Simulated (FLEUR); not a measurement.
## HoSe under changes of volume

One of the cells (22.906 Å³/atom); the others are scaled copies at fixed shape and fractional positions:

```xyz
2
Lattice="0.0000 2.8400 2.8400 2.8400 0.0000 2.8400 2.8400 2.8400 0.0000" Properties=species:S:1:pos:R:3 pbc="T T T"
Ho    0.0000    0.0000    0.0000
Se    2.8400    2.8400    2.8400
```

* Program: FLEUR MaX-R8.1 (later development tree)
* Functional: PBE
* Potentials or basis: all-electron
* Basis: FLAPW
* Kmax: 3.8 1/bohr
* k mesh: 8 × 8 × 8
* Occupations: fermi-dirac, width 0.05 eV
* Spin: collinear spin, ferromagnetic start
* Starting moments: [4.0, 0.0] μB

| volume (Å³/atom) | energy over the lowest point (meV/atom) | moment (μB per cell) |
| --- | --- | --- |
| 21.532 | ? | ? |
| 21.990 | 64.97 | 3.32 |
| 22.448 | 42.44 | 3.32 |
| 22.906 | 25.47 | 3.31 |
| 23.364 | 13.07 | 3.31 |
| 23.823 | 4.46 | 3.30 |
| 24.281 | 0.00 | 3.30 |

Question: What does the run at 21.532 Å³/atom give?

Answer: Energy over the lowest point 92.77 meV/atom; moment 3.33 μB per cell.

Worked out: A Birch-Murnaghan fit of order 3 (a polynomial in V^(-2/3)) to the other rows has its minimum at 24.73 Å³/atom, just outside them, with B0 = V·E''(V) = 54 GPa and B' = 5.6. It gives 93.28 meV/atom at 21.532 Å³/atom, against the run's 92.77. A straight line through the other rows of the moment, of slope -0.00998 μB per Å³/atom, extrapolates to 3.33 μB, against the run's 3.33.

Energies are extrapolated to zero smearing.

Caveats: the magnetic or orbital state may not be the lowest; the plane-wave cutoff is short for the semicore states, which can make moduli rough; without U or exact exchange the f levels are misplaced, which can close gaps and shift moments and volumes.

Cost: 7 timed runs behind this (PBE equation of state; inputs of 2 atoms) needed 96 s to 1.8 min of wall time each (median 99 s), on one thread of Arm Neoverse V1. Launch command: `inpgen -f crystal.txt -profile fastHighL; fleur_MPI`. The hosts were shared with other jobs, which can slow a run.
